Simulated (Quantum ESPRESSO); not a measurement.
**TiNCl: equation of state with LDA**

TiNCl:

```xyz
6
Lattice="3.2580 0.0000 0.0000 0.0000 3.9370 0.0000 0.0000 0.0000 7.8030" Properties=species:S:1:pos:R:3 pbc="T T T"
Ti    1.6290    0.0000    7.0227
Ti    0.0000    1.9685    0.7803
Cl    0.0000    0.0000    5.2280
Cl    1.6290    1.9685    2.5750
N     0.0000    0.0000    0.3901
N     1.6290    1.9685    7.4128
```

```
Program             : Quantum ESPRESSO 7.5
Task                : equation of state
Functional          : LDA
Potentials or basis : GBRV 1.5 LDA
Cutoff              : 612 eV
Density cutoff      : 4898 eV
k mesh              : 8 × 7 × 4
Occupations         : fermi-dirac, width 0.05 eV
Spin                : no spin polarisation
```

The equilibrium volume is 16.06 Å³/atom and the bulk modulus at fixed shape and positions is 139 GPa. The pressure derivative of the bulk modulus is 4.2.

Energy against volume, from the lowest point:
```tsv
volume (Å³/atom)	energy (meV/atom)
15.680	3.90
16.014	0.00
16.348	2.18
16.681	9.83
17.015	22.41
17.348	39.41
17.682	60.37
```

All runs of the series together: 13 min on 2 threads of Intel(R) Xeon(R) Platinum 8259CL CPU @ 2.50GHz (Skylake/Cascade Lake), on a shared host.

Caveat: the cell was scaled at fixed shape and fractional positions, which overstates the stiffness of a crystal with free parameters, most of all of layers and chains.
